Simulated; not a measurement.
Runs of the program on Al2O3. The structure is trigonal, space group R-3 (No. 148). The conventional cell has a = 4.798 Å, b = 4.798 Å, c = 13.388 Å, α = 90.00°, β = 90.00°, γ = 120.00°. Al (site symmetry 3) is surrounded by 6 O at 1.83 to 2.00 Å. Al (site symmetry -3) is surrounded by 6 O at 1.92 Å. Al (site symmetry -3) has 6 O at 1.91 Å as nearest neighbours. O (site symmetry 1) is surrounded by 4 Al at 1.83 to 2.00 Å. Measurements of this composition are mostly on another form, of space group No. 167.

| task | level | cell | cutoff (eV) | points for each segment of the path | gap on the mesh (eV) | pressure (GPa) | relaxed volume (Å³/atom) | largest force (eV/Å) |
| --- | --- | --- | --- | --- | --- | --- | --- | --- |
| band structure | BLYP | as given | 420 | 10 | (b) | 11.6 | - | (c) |
| relaxation of cell and atoms | RPBE+D3(BJ) | relaxed | 420 | - | (a) | 0.0 | 8.61 | 0.01 |
| relaxation of cell and atoms | r2SCAN+rVV10 | relaxed | 500 | - | 6.90 | 0.0 | 8.87 | 0.01 |
| relaxation of cell and atoms | revPBE | relaxed | 420 | - | 5.57 | 0.0 | 9.38 | - |

Alike in all rows: potentials or basis built-in PAW; no spin polarisation; k mesh 7 × 7 × 7; smearing fermi-dirac 0.05 eV.

Task: Estimate the missing entries.

Result: (a) 6.50; (b) 6.30; (c) 0.23.

Caveats: the PAW data sets come from PBE, with cores solved anew for the run's functional, which leaves a small shift of forces and pressure; odd divisions of the mesh miss points on the zone boundary, where band edges often lie, so the gap on the mesh can be too wide (some runs); the plane-wave basis is chosen anew once the cell has moved, so the energies of steps on either side of that aren't comparable (some runs).

A k mesh can miss the band edges.

Runs at the PBE level aren't shown here.

Timing: 4 timed runs behind this (inputs of 10 atoms) took 7.6 to 34 s of wall time each, on 4 threads of Arm Neoverse V2. Of these: BLYP band structure, 7.6 s; RPBE+D3(BJ) cell relaxation, 19 s; revPBE cell relaxation, 33 s. Launch command: `dft run input.yaml --threads 4 --pin off --max-ram 11264MiB --backend cpu --events-out ev --progress --plain --runs-dir out`. This isn't a like-for-like benchmark. The hosts were shared, and the program was a development build.
